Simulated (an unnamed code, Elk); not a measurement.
# Tc: levels with and without spin–orbit coupling

```
Tc
1.0
     2.74000    0.00000    0.00000
    -1.37000    2.37291    0.00000
     0.00000    0.00000    4.39800
Tc
2
Direct
  0.33333 0.66667 0.25000
  0.66667 0.33333 0.75000
```

Atom numbers follow the list: Tc1, Tc2.

The conventional cell has a = 2.740 Å, b = 2.740 Å, c = 4.398 Å, α = 90.00°, β = 90.00°, γ = 120.00°. Around Tc (atom 1) lie 12 Tc at 2.71 to 2.74 Å.

The cell is COD entry 1541062, as deposited and not checked against the literature; nothing was relaxed.

Methods: DFT, PBE, all-electron APW+lo, Dirac cores, scalar-relativistic bands (Elk 11.2.3 with local patches); DFT, PBE, all-electron APW+lo, Dirac cores, scalar-relativistic bands with second-variational spin-orbit coupling (Elk 11.2.3 with local patches).

Settings: a Γ-centred 14×14×8 k mesh, Fermi–Dirac smearing of 0.0272 eV, R·Kmax = 8 on the mean sphere radius, lmax = 10, no spin polarisation; the unnamed code's LAPW agrees with Elk's plain run of this crystal in finding no gap (where the two part, Elk's levels and gaps are left out).

Levels between -8 and 5 eV, each run counted from its own valence-band top where it has a gap, else its Fermi level. Scalar levels are listed once for both spins; with the coupling every spinor state is counted. Levels near the edges of the range can cross them.

**Question.** At Γ (0.000, 0.000, 0.000) the scalar-relativistic levels are -7.30, -5.42, -1.53 (×2), -1.48, -0.81 (×2), -0.09 (×2), 1.69, 2.56 (×2). What are they with spin–orbit coupling?

**Answer.** -7.31 (×2), -5.42 (×2), -1.65 (×2), -1.50 (×2), -1.43 (×2), -0.95 (×2), -0.70 (×2), -0.15 (×2), -0.02 (×2), 1.69 (×2), 2.48 (×2), 2.63 (×2).

**Question.** At A (0.000, 0.000, 0.500) the scalar-relativistic levels are -5.38 (×2), -1.87 (×2), -1.66 (×4), 1.89 (×4). What are they with spin–orbit coupling?

**Answer.** -5.39 (×4), -1.89 (×4), -1.75 (×4), -1.58 (×4), 1.85 (×4), 1.92 (×4).

Wall time of the runs with 2 atoms in the input: unnamed code, 47 s on one thread of Arm Neoverse V2. Each time covers all that its run computed. Some hosts were shared with other jobs. The unnamed code was a development build.
